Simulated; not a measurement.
# MgSc (Pm-3m): reference runs

Aim: a first look at MgSc with PBE, on the cell as given and on a disturbed one.

Everything below comes from runs of the program. Logs are shortened: lines on timing, memory, paths and dates and some standing lists are left out, and cuts for length are marked.

### Step 1. The crystal as given

The structure is cubic, space group Pm-3m (No. 221). The conventional cell has a = 3.596 Å, b = 3.596 Å, c = 3.596 Å, α = 90.00°, β = 90.00°, γ = 90.00°. Sc (site symmetry m-3m) has 8 Mg at 3.11 Å as nearest neighbours. Around Mg (site symmetry m-3m) lie 8 Sc at 3.11 Å.

The cell comes from a database or a generator and needn't be the stable form of this composition.

### Step 2. Single point, PBE

input.yaml reads:

```yaml
crystal:
  lattice:
    - [3.59645124, 0.0, 0.0]
    - [0.0, 3.59645124, 0.0]
    - [0.0, 0.0, 3.59645124]
  atoms:
    - { symbol: Sc, position: [0.5, 0.5, 0.5] }
    - { symbol: Mg, position: [0.0, 0.0, 0.0] }
hamiltonian:
  xc: pbe
  pseudopotentials: { kind: paw }
kpoints:
  mp_grid: { grid: [7, 7, 7] }
scf:
  occupations: { method: fermi_dirac, width: 0.05 }
output:
  forces: true
  stress: true
  eigenvalues: true
  write_density: true
  write_potential: true
  elf: true
  volumetric_format: npy
```

Potentials or basis: built-in PAW.

The run is started by

```bash
$ dft run input.yaml --threads 2 --pin off --max-ram 5120MiB --backend cpu --events-out ev --progress --plain --runs-dir out
```

The log of the run:

```text
Warning: RAYON_NUM_THREADS=2 ignored (pool sized by the plan → 2); use --threads N
Engine: dft, aarch64-unknown-linux-gnu
Pseudopotentials: kind: paw
Pseudopotential: Sc, paw, valence charge 11, recommended cutoff 420 eV (normal), Sc.paw
Pseudopotential: Mg, paw, valence charge 10, recommended cutoff 420 eV (normal), Mg.paw
Functional definition: PBE
  parameter kappa = 0.804
  parameter beta = 0.06672455060314922
  exchange = pbe_x(kappa = kappa, mu = beta*pi^2/3)
  correlation = pbe_c(beta = beta)
Crystal: 2 atoms, lattice volume = 46.518 Å³
Basis set: ecut = 420 eV, 925 PW (Γ), exchange–correlation on 50×50×50 points (8 copies of the dense FFT grid, shifted against one another)
Bands: 15, of which v1, the nominal top of the filled ones, is band 11 counted from 1 (10 counted from 0)
Symmetry: 48 space group operations
Space group: Pm-3m (ITA 221), of the structure as read, at distance tolerance 3.6e-5 Å
k-points: 20 of 343
Non-local potential: Sc, projectors of the file, l = 0: 3, l = 1: 2, l = 2: 3, l = 3: 1
Non-local potential: Mg, projectors of the file, l = 0: 3, l = 1: 2, l = 2: 1
PAW form: soft (Blöchl's): semilocal exchange-correlation on the pseudo side does not see the compensation charge
PAW one-centre angular grid: Sc, 590 points (default); XC on 64 Gauss nodes
PAW one-centre angular grid: Mg, 110 points (default); XC on 64 Gauss nodes
Initial density: superposition of atomic densities (neutral atoms: chi_scale 0, normalization atom), corrected by the library's trained network
Initial wavefunctions: pseudopotential atomic-orbital guess
Functional: x = pbe(κ = 0.804, μ = 0.2195149727645171), c = pbe(β = 0.06672455060314922)
SCF iter   1: F=—  HF=-4059.705761 eV  |F-HF|=—  |Δ(HF+E_count)|=         —  Δρ=1.92e-3  dr2=1.52e-3  ethr=1.77e-3  ⟨swp⟩=5.2  Hψ=1347  notcnv=0
preconditioner: auto → none  [metal: Δε(μ)=0.079 eV  Ē_g=3.693 eV  σ=0.050 eV  W_gap=0.37  n_scr=6 (ndim 8)  ℏωp=12.2 eV  f_vac=0.000  D(μ)=2.14/eV (n_scr^D=18)  sad-step TF]
SCF iter   2: F=—  HF=-4059.704766 eV  |F-HF|=—  |Δ(HF+E_count)|=   9.95e-4  Δρ=1.27e-3  dr2=7.77e-4  ethr=7.25e-6  ⟨swp⟩=2.0  Hψ=569  notcnv=0
SCF iter   3: F=—  HF=-4059.704723 eV  |F-HF|=—  |Δ(HF+E_count)|=   4.28e-5  Δρ=1.93e-4  dr2=2.37e-5  ethr=3.70e-6  ⟨swp⟩=2.4  Hψ=392  notcnv=0
SCF iter   4: F=—  HF=-4059.704811 eV  |F-HF|=—  |Δ(HF+E_count)|=   8.80e-5  Δρ=4.06e-5  dr2=4.62e-7  ethr=1.13e-7  ⟨swp⟩=2.1  Hψ=394  notcnv=0
iter 5 did not close the SCF: its close was put off for the readings that it lacked (scf_convergence_deferred on its scf_iter line)
SCF iter   5: F=-4059.704811 eV  HF=-4059.704811 eV  |F-HF|=7.37e-8  |Δ(HF+E_count)|=   1.97e-7  Δρ=1.29e-5  dr2=7.37e-8  ethr=2.20e-9  ⟨swp⟩=2.0  Hψ=479  notcnv=0
SCF iter   6: F=-4059.704811 eV  HF=-4059.704811 eV  |F-HF|=6.11e-9  |Δ(HF+E_count)|=   2.44e-8  Δρ=3.21e-6  dr2=6.96e-9  ethr=3.51e-10  ⟨swp⟩=5.5  Hψ=1642  notcnv=0
SCF 1 converged in 6 iterations: F = -4059.704811 eV  dr2 = 6.96e-9
SCF converged after 6 iterations
Free energy (F): -4059.704811 eV
Harris-Foulkes:  -4059.704811 eV  (|F-HF|=6.11e-9)
Internal energy: -4059.687160 eV  (E = F + TS)
E sigma→0 (E₀):  -4059.695985 eV
Entropy (-TS):   -0.017651 eV (-8.826 meV/atom)
Fermi energy:    7.610959 eV
--- Per-component energies (eV) ---
  E_band       = -520.620069
  E_kinetic    = 334.885548
  E_local      = -2444.032027  (includes V_loc(G=0)·N_el)
  E_nonlocal   = 178.689531
  E_hartree    = 859.270181
  E_xc         = -132.580828
  E_vxc        = -165.567542  (∫ρ·V_xc dr)
  E_paw        = -1247.436234  (= ΣΔE_a)
  E_vpaw       = -143.138182  (= ΣTr[D̂ρ^β])
  E_aug_tail   = 0.000008  (compensation charges beyond the density's cutoff)
  E_ewald      = -1608.483340
  E_smearing   = -0.017651  (= −TS)
  E_closure    = -0.000000  (closes the sum)
  Σ components = -4059.704811   (vs F -4059.704811, Δ=0.00e0)
--- Forces (eV/Å), atoms counted from 1 ---
  atom   1  Sc     0.00000000    -0.00000000     0.00000000
  atom   2  Mg    -0.00000000    -0.00000000     0.00000000
  max |Σ_I F_I| component: 1.16e-28 eV/Å
--- Stress (GPa, compression-positive) ---
       -0.008070      -0.000000       0.000000
        0.000000      -0.008070       0.000000
       -0.000000       0.000000      -0.008070
  P = ⅓ Tr σ = -0.0081 GPa (-0.081 kbar)
--- Band table (eV; the first three rows and the last of 20) ---
  k-point 0: bands = ["-67.4356", "-42.2182", "-34.1874", "-34.1874", "-34.1874", "-20.7973", "-20.7973", "-20.7973", "1.6200", "7.4730", "7.4730", "9.9712", "9.9712", "9.9712", "12.7550"]
  k-point 1: bands = ["-67.4355", "-42.2172", "-34.1881", "-34.1873", "-34.1873", "-20.8130", "-20.7960", "-20.7960", "1.8783", "7.3600", "7.5726", "9.6846", "9.6846", "9.9953", "11.7286"]
  k-point 2: bands = ["-67.4355", "-42.2148", "-34.1899", "-34.1871", "-34.1871", "-20.8482", "-20.7931", "-20.7931", "2.6287", "6.6465", "7.8177", "9.2073", "9.2073", "10.0504", "10.8410"]
  k-point 19: bands = ["-67.4351", "-42.2021", "-34.1908", "-34.1907", "-34.1907", "-20.8582", "-20.8579", "-20.8579", "6.3117", "6.7328", "6.7328", "9.7978", "9.8632", "9.8632", "11.2185"]
```

Wall time 1.2 s (2 threads of Arm Neoverse V2, shared host); peak memory 0.29 GiB.

Results:

| Quantity | Value |
| --- | --- |
| Free energy | -4059.7048 eV |
| Pressure | 0.0 GPa |
| Band gap on the k mesh | none (metal or under the smearing width) |

### Step 3. Single point, PBE (atoms moved at random, drawn with an rms of 0.05 Å)

input.yaml reads:

```yaml
crystal:
  lattice:
    - [3.59645124, 0.0, 0.0]
    - [0.0, 3.59645124, 0.0]
    - [0.0, 0.0, 3.59645124]
  atoms:
    - { symbol: Sc, position: [0.506143, 0.488852, 0.506778] }
    - { symbol: Mg, position: [0.003508, 0.005861, -0.003309] }
hamiltonian:
  xc: pbe
  pseudopotentials: { kind: paw }
kpoints:
  mp_grid: { grid: [7, 7, 7] }
scf:
  occupations: { method: fermi_dirac, width: 0.05 }
output:
  forces: true
  stress: true
  eigenvalues: true
```

Potentials or basis: built-in PAW.

The run is started by

```bash
$ dft run input.yaml --threads 2 --pin off --max-ram 5120MiB --backend cpu --events-out ev --progress --plain --runs-dir out
```

Wall time 5 s (2 threads of Arm Neoverse V2, shared host); peak memory 0.41 GiB.

Results (log left out):

- Free energy: -4059.6949 eV
- Pressure: 0.1 GPa
- Largest force: 0.278 eV/Å
- Band gap on the k mesh: none (metal or under the smearing width)

Forces on the atoms (eV/Å):
```
Sc  -0.037  0.236 -0.141
Mg   0.037 -0.236  0.141
```

Stress tensor (GPa, compression positive):
```
 0.09 -0.02  0.01
-0.02  0.03 -0.07
 0.01 -0.07  0.07
```

Levels at points of the mesh, in eV from the Fermi level:
```csv
k point,band 8,band 9,band 10,band 11,band 12,band 13
"(0.00, 0.00, 0.00)",-28.41,-5.99,-0.14,-0.14,2.36,2.36
```
